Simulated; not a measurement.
**AlP (F-43m) under strain**

A 2-atom cell of AlP started from a crystallographic database, relaxed with r2SCAN. Space group F-43m (No. 216), cubic; a = 5.479 Å in the conventional setting, 20.55 Å³ an atom. Al is surrounded by 4 P at 2.37 Å; P is surrounded by 4 Al at 2.37 Å.

The axes x, y and z are those of this cell:
```
CELL_PARAMETERS angstrom
0.00000 2.73926 2.73926
2.73926 0.00000 2.73926
2.73926 2.73926 0.00000
ATOMIC_POSITIONS crystal
Al 0.00000 0.00000 0.00000
P 0.25000 0.25000 0.25000
```

Unstrained: The PBE gap is indirect, 1.602 eV (Γ to X), below the direct gap of 3.221 eV at Γ. r2SCAN gives an indirect gap of 1.927 eV, from Γ to X; the least direct gap is 3.908 eV at Γ. The HSE06 gap is indirect, 2.285 eV (Γ to X), below the direct gap of 4.157 eV at Γ. Meshes: PBE 8×8×8, r2SCAN 8×8×8, HSE06 6×6×6. Strains are changes of length per length, and xy shears are angles. After each strain the atoms were relaxed again with r2SCAN within the symmetry that the strain leaves, so tilts or polar shifts that break it weren't tested; points keep the names that they have in the unstrained zone. No spin polarisation and no zero-point or thermal motion.

Changes of the least gap in eV (an overlap counts as a negative gap):
```json
{"strain": "biaxial +2.95 % in x and y, z held", "volume change (%)": "+6.0", "space group": "I-4m2", "PBE": "-0.070", "r2SCAN": "-0.091", "HSE06": "-0.083", "G0W0@PBE (mesh)": "-0.10", "energy rise, r2SCAN (meV/atom)": "21.5"}
{"strain": "xy shear, engineering strain (angle) -2.68 %", "volume change (%)": "0.0", "space group": "Imm2", "PBE": "-0.152", "r2SCAN": "-0.160", "HSE06": "-0.155", "G0W0@PBE (mesh)": "-0.15", "energy rise, r2SCAN (meV/atom)": "3.1"}
{"strain": "uniaxial +1.64 % along z", "volume change (%)": "+1.6", "space group": "I-4m2", "PBE": "-0.023", "r2SCAN": "-0.028", "HSE06": "-0.026", "G0W0@PBE (mesh)": "-0.03", "energy rise, r2SCAN (meV/atom)": "2.3"}
{"strain": "epitaxial -2.0 % in the xy plane, free normal strain +1.92 %", "volume change (%)": "-2.1", "space group": "I-4m2", "PBE": "-0.177", "r2SCAN": "-0.181", "HSE06": "-0.181", "G0W0@PBE (mesh)": "-0.17", "energy rise, r2SCAN (meV/atom)": "7.4"}
```
Unstrained, G0W0@PBE with 171 empty bands, a screening cutoff of 150 eV and a 4×4×4 mesh gives 2.31 eV on its mesh; the band count follows the volume. No extrapolation in bands, cutoff or mesh was made for G0W0.

Biaxial +2.95 % in x and y, z held. HSE06: the gap goes from 2.285 to 2.202 eV (-0.083 eV); with r2SCAN the top three valence levels at Γ, degenerate before, become 1+2 from the top over 135 meV. Stress change with r2SCAN, compression positive: xx -5.36, yy -5.36, zz -3.38 GPa.

Xy shear, engineering strain (angle) -2.68 %. HSE06: the gap goes from 2.285 to 2.130 eV (-0.155 eV); with r2SCAN the top three valence levels at Γ, degenerate before, become 1+1+1 from the top over 227 meV. Stress change with r2SCAN, compression positive: xx +0.02, yy +0.02, zz -0.02, xy +1.80 GPa.

Uniaxial +1.64 % along z, other directions held. HSE06: the gap goes from 2.285 to 2.259 eV (-0.026 eV); the X points, equivalent before, split by 87 meV, and the conduction bottom lies at those like (0, 1/2, 1/2); with r2SCAN the top three valence levels at Γ, degenerate before, become 2+1 from the top over 83 meV. Stress change with r2SCAN, compression positive: xx -1.04, yy -1.04, zz -2.23 GPa.

Epitaxial -2.0 % in the xy plane, free normal strain +1.92 %. HSE06: the gap goes from 2.285 to 2.104 eV (-0.181 eV); the X points, equivalent before, split by 218 meV, and the conduction bottom lies at those like (0, 1/2, 1/2); with r2SCAN the top three valence levels at Γ, degenerate before, become 2+1 from the top over 212 meV. Stress change with r2SCAN, compression positive: xx +2.95, yy +2.95, zz 0.00 GPa.

The meshes of the hybrids are coarse, so their gaps aren't converged to the digits shown.

The splittings at Γ are without spin-orbit coupling, which regroups them where it is of like size or larger.

Cost: 20 timed runs behind this (inputs of 2 atoms) took 0.49 to 19 s of wall time each (median 3.7 s), on 4 threads of Intel Xeon Platinum 8488C (Sapphire Rapids). For example: PBE single point (5 runs), 0.49 to 1 s each; r2SCAN single point (5 runs), 0.92 to 2.1 s each; HSE06 single point (5 runs), 13 to 18 s each. Launch command: `dft run input.yaml --threads 4 --pin off --max-ram 4608MiB --backend cpu --events-out ev --progress --plain --runs-dir out`. Each time covers all that its run computed. The hosts were shared, and the program was a development build.
